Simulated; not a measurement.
BaSbPt as a strained film

Theory: DFT PBEsol, scalar-relativistic, plane waves, PAW. (420 eV cutoff, 12×12×10 k-mesh, Gaussian smearing of 0.10 eV, no spin polarisation)

The relaxed crystal:

```
CELL_PARAMETERS angstrom
4.54441 0.00000 0.00000
-2.27221 3.93558 0.00000
0.00000 0.00000 4.82596
ATOMIC_POSITIONS crystal
Ba 0.00000 0.00000 0.00000
Sb 0.66667 0.33333 0.50000
Pt 0.33333 0.66667 0.50000
```

The a-b plane is strained alike in both directions, as on a substrate, while c and the atoms relax within the symmetry that the strain leaves. Stress is positive in compression; energies are free energies at the smearing used, per atom. In a metal the modulus and the response of c depend on the k mesh and the smearing, and in simple metals such as Al they can be off by tens of per cent.

A cell with an odd number of electrons and no spin polarisation is a metal by construction and may be lower with spin. Spin–orbit coupling is left out, which can shift energies with elements as heavy as these.

```json
{"strain (%)": "-1.5", "c (Å)": "4.8997", "σ in plane (GPa)": "2.83", "ΔE (meV/atom)": "7.54"}
{"strain (%)": "+0.0", "c (Å)": "4.8260", "σ in plane (GPa)": "0.00", "ΔE (meV/atom)": "0.00"}
{"strain (%)": "+1.5", "c (Å)": "4.7461", "σ in plane (GPa)": "-2.39", "ΔE (meV/atom)": "6.52"}
```

Task: Get the biaxial modulus twice, from the stresses and from the energies of the innermost pair.

Result: From stress: M = −Δσ/Δε = (2.83 − (-2.39)) / 0.030 = 174 GPa. Two in-plane directions each store σε/2, so the energy density is Mε²: M = (mean ΔE)/(V ε²) = 7.03 meV / (28.771 Å³ × 0.015²) × 0.16022 GPa Å³/meV = 174 GPa. The two agree.

Task: How does c respond, and up to what thickness can a film with 1 % or 2 % misfit stay coherent on a thick substrate?

Result: c answers with ε_c = −1.06 ε. In an isotropic solid that ratio is 2ν/(1 − ν), so ν = r/(2 + r) = 0.35. A film of thickness h stores Mε²h per area, 17.4 mJ/m² per nm at 1 %. The Matthews–Blakeslee balance for pure edge misfit dislocations, h = b/(8πf(1 + ν)) × (ln(h/b) + 1), with b taken as the in-plane vector a = 4.54 Å, solved by iteration, gives 4.4 nm at f = 1 % and 1.5 nm at 2 %. This is an isotropic estimate in which the moduli cancel; the real Burgers vector, glide system, anisotropy and slow kinetics can shift it by a factor of a few, mostly upward.

Wall-clock times with 3 atoms in the input, where recorded: PBEsol single point, 51 s; PBEsol cell relaxation (2 runs), 3.7 min each. They ran on one thread (processor not recorded). This isn't a like-for-like benchmark. The program was a development build.
